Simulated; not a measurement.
PtSeS (P3m1) from a database structure, relaxed with r2SCAN+rVV10 in a PAW code. It is trigonal, P3m1 (No. 156); a = 3.642 Å, c = 5.172 Å in the conventional setting, 19.80 Å³ an atom. Pt is surrounded by 3 S at 2.42 Å and 3 Se at 2.49 Å; Se is surrounded by 3 Pt at 2.49 Å; S is surrounded by 3 Pt at 2.42 Å.

The axes x, y and z are those of this cell:
```
CELL_PARAMETERS angstrom
3.64192 0.00000 0.00000
-1.82096 3.15399 0.00000
0.00000 0.00000 5.17210
ATOMIC_POSITIONS crystal
Pt 0.33333 0.66667 0.00794
Se 0.00000 0.00000 0.75170
S 0.66667 0.33333 0.24036
```

Unstrained: HSE06 gives an indirect gap of 0.534 eV, from Γ to k = (0, 0.284, 0.296); the least direct gap is 1.224 eV at k = (0, 0.284, 0.296). Meshes: HSE06 6×6×4. Strains are changes of length per length, and xy shears are angles. After each strain the atoms were relaxed again with r2SCAN+rVV10 within the symmetry that the strain leaves, so tilts or polar shifts that break it weren't tested; points keep the names that they have in the unstrained zone. The values are computed, spin-unpolarised, and not measurements.

(1) For epitaxial -2.59 % in the xy plane, how far does the free direction move, and what happens to the gap?

(2) Estimate what uniaxial -1.35 % along z, other directions held does to the gap.

(3) Apply isotropic +3.83 % on every length. How far does the gap move, against the unstrained cell?

(4) Estimate what xy shear, engineering strain (angle) -2.91 % does to the gap.

(5) Order the strained cells by their HSE06 gap, smallest first.
A. isotropic +3.83 % on every length
B. uniaxial -1.35 % along z, other directions held
C. epitaxial -2.59 % in the xy plane
D. xy shear, engineering strain (angle) -2.91 %

Results:

(1) The normal strain at zero normal stress is +6.33 %, 2.45 of the in-plane strain with the sign turned. HSE06: the gap goes from 0.534 to 1.106 eV (+0.572 eV); the edges go from Γ → (0, 0.284, 0.296) to Γ → (0, 0.271, 0.318); with HSE06 the top three valence levels at Γ, grouped 1+2 from the top over 1296 meV, become 1+2 over 670 meV.

(2) HSE06: the gap goes from 0.534 to 0.421 eV (-0.113 eV); the edges go from Γ → (0, 0.284, 0.296) to Γ → (0, 0.288, 0.293); with HSE06 the top three valence levels at Γ, grouped 1+2 from the top over 1296 meV, become 1+2 over 1403 meV.

(3) HSE06: the gap goes from 0.534 to 0.793 eV (+0.259 eV); the edges go from Γ → (0, 0.284, 0.296) to (0, 0.143, 0.081) → (0, 0.284, 0.289); with HSE06 the top three valence levels at Γ, grouped 1+2 from the top over 1296 meV, become 1+2 over 1102 meV.

(4) HSE06: the gap goes from 0.534 to 0.483 eV (-0.051 eV); the edges go from Γ → (0, 0.284, 0.296) to Γ → (0.284, -0.286, 0.296); with HSE06 the top three valence levels at Γ, grouped 1+2 from the top over 1296 meV, become 1+1+1 over 1419 meV.

(5) B (0.42 eV), D (0.48 eV), A (0.79 eV), C (1.11 eV).

No spin-orbit coupling is included; it can move band edges with weight on the heavy atoms by tenths of an eV.

Where an edge lies off the special points, it is a point of the mesh or the k point where a search put PBE's edge or least direct gap, reused for the other functionals, whose own edges may lie a little apart.

Coordinates of k points refer to the reciprocal vectors of the primitive cell of the runs.

The meshes of the hybrids are coarse, so their gaps aren't converged to the digits shown.

The splittings at Γ are without spin-orbit coupling, which regroups them where it is of like size or larger.

Run times: 5 timed runs behind this (HSE06 single point; inputs of 3 atoms) took 1.8 to 2.7 min of wall time each (median 1.8 min), on 4 threads of Intel Xeon at 2.7 GHz. Launch command: `dft run input.yaml --threads 4 --pin off --max-ram 4608MiB --backend cpu --events-out ev --progress --plain --runs-dir out`. The hosts were shared, and the program was a development build.
